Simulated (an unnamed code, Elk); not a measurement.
# Where the states of MgB2 lie

```cif
data_structure
_symmetry_space_group_name_H-M 'P 1'
_symmetry_Int_Tables_number 1
_cell_length_a 3.0850
_cell_length_b 3.0850
_cell_length_c 3.5230
_cell_angle_alpha 90.000
_cell_angle_beta 90.000
_cell_angle_gamma 120.000
_cell_volume 29.04
loop_
_atom_site_label
_atom_site_type_symbol
_atom_site_fract_x
_atom_site_fract_y
_atom_site_fract_z
_atom_site_occupancy
Mg1 Mg 0.00000 0.00000 0.00000 1
B1 B 0.33333 0.66667 0.50000 1
B2 B 0.66667 0.33333 0.50000 1
```

The runs use the primitive cell with vectors (3.085, 0.000, 0.000), (-1.543, 2.672, 0.000), (0.000, 0.000, 3.523) Å, to which the k mesh refers.

The cell is COD entry 1000026, as deposited and not checked against the literature; nothing was relaxed.

All numbers below come from Elk 11.2.3 with local patches, DFT, PBE, all-electron APW+lo, Dirac cores, scalar-relativistic bands.

Sampling and basis: a Γ-centred 12×12×9 k mesh, Fermi–Dirac smearing of 0.0816 eV, R·Kmax = 8 on the mean sphere radius, lmax = 10, no spin polarisation; local orbitals for empty d or f shells were added to the species files; the unnamed code's LAPW agrees with Elk's plain run of this crystal in finding no gap (where the two part, Elk's levels and gaps are left out).

States per eV and cell, averaged over 0.4 eV, from -12.5 to 6.6 eV, with energies (bin centres) from the Fermi level; empty bins are left out. The partial columns, the largest 4 alone, are parts inside the muffin-tin spheres by angular momentum, or the part between the spheres (interstitial), summed over atoms of an element.

```csv
E (eV),total,interstitial,B p,B s,Mg s
-12.4,0.04,0.03,0.00,0.01,0.00
-12.0,0.16,0.11,0.00,0.05,0.01
-11.6,0.27,0.17,0.00,0.08,0.01
-11.2,0.37,0.24,0.01,0.11,0.01
-10.8,0.44,0.28,0.01,0.13,0.01
-10.4,0.44,0.28,0.02,0.13,0.01
-10.1,0.45,0.28,0.02,0.13,0.01
-9.7,0.45,0.28,0.03,0.13,0.01
-9.3,0.47,0.29,0.03,0.13,0.01
-8.9,0.52,0.32,0.04,0.15,0.01
-8.5,0.54,0.33,0.04,0.15,0.00
-8.1,0.48,0.29,0.04,0.14,0.00
-7.7,0.35,0.21,0.03,0.10,0.00
-7.4,0.31,0.19,0.04,0.07,0.00
-7.0,0.47,0.29,0.07,0.08,0.01
-6.6,0.65,0.40,0.11,0.11,0.01
-6.2,0.68,0.42,0.12,0.11,0.01
-5.8,0.62,0.39,0.11,0.09,0.01
-5.4,0.67,0.43,0.13,0.08,0.02
-5.0,0.75,0.48,0.16,0.08,0.02
-4.7,0.68,0.43,0.16,0.06,0.01
-4.3,0.75,0.47,0.19,0.06,0.01
-3.9,0.92,0.59,0.23,0.06,0.02
-3.5,0.95,0.60,0.25,0.05,0.01
-3.1,1.00,0.62,0.28,0.05,0.01
-2.7,1.07,0.66,0.32,0.05,0.01
-2.3,1.18,0.70,0.40,0.04,0.01
-2.0,1.16,0.67,0.42,0.03,0.01
-1.6,0.99,0.57,0.36,0.02,0.00
-1.2,0.90,0.53,0.32,0.02,0.01
-0.8,0.85,0.51,0.29,0.01,0.01
-0.4,0.80,0.48,0.27,0.01,0.01
0.0,0.71,0.43,0.24,0.01,0.01
0.4,0.52,0.32,0.17,0.00,0.01
0.7,0.33,0.22,0.08,0.00,0.01
1.1,0.28,0.19,0.06,0.00,0.01
1.5,0.28,0.19,0.06,0.00,0.01
1.9,0.31,0.21,0.07,0.00,0.01
2.3,0.37,0.25,0.08,0.01,0.01
2.7,0.43,0.29,0.09,0.01,0.01
3.1,0.46,0.31,0.10,0.01,0.01
3.4,0.52,0.36,0.10,0.01,0.01
3.8,0.50,0.34,0.09,0.01,0.02
4.2,0.36,0.24,0.06,0.01,0.02
4.6,0.45,0.30,0.07,0.02,0.02
5.0,0.68,0.45,0.10,0.04,0.04
5.4,0.93,0.61,0.12,0.08,0.05
5.8,1.34,0.87,0.17,0.14,0.08
6.1,1.57,1.00,0.23,0.15,0.09
6.5,1.34,0.84,0.24,0.10,0.06
```

Which of the resolved shells contributes most within 0.3 eV of the Fermi level?

B p, with 34 % of all states there; Mg p follows with 1 %.

Wall times with 3 atoms in the input: unnamed code, 33 s on one thread of Arm Neoverse V2. The hosts were shared, so the times are rough. The unnamed code was a development build.
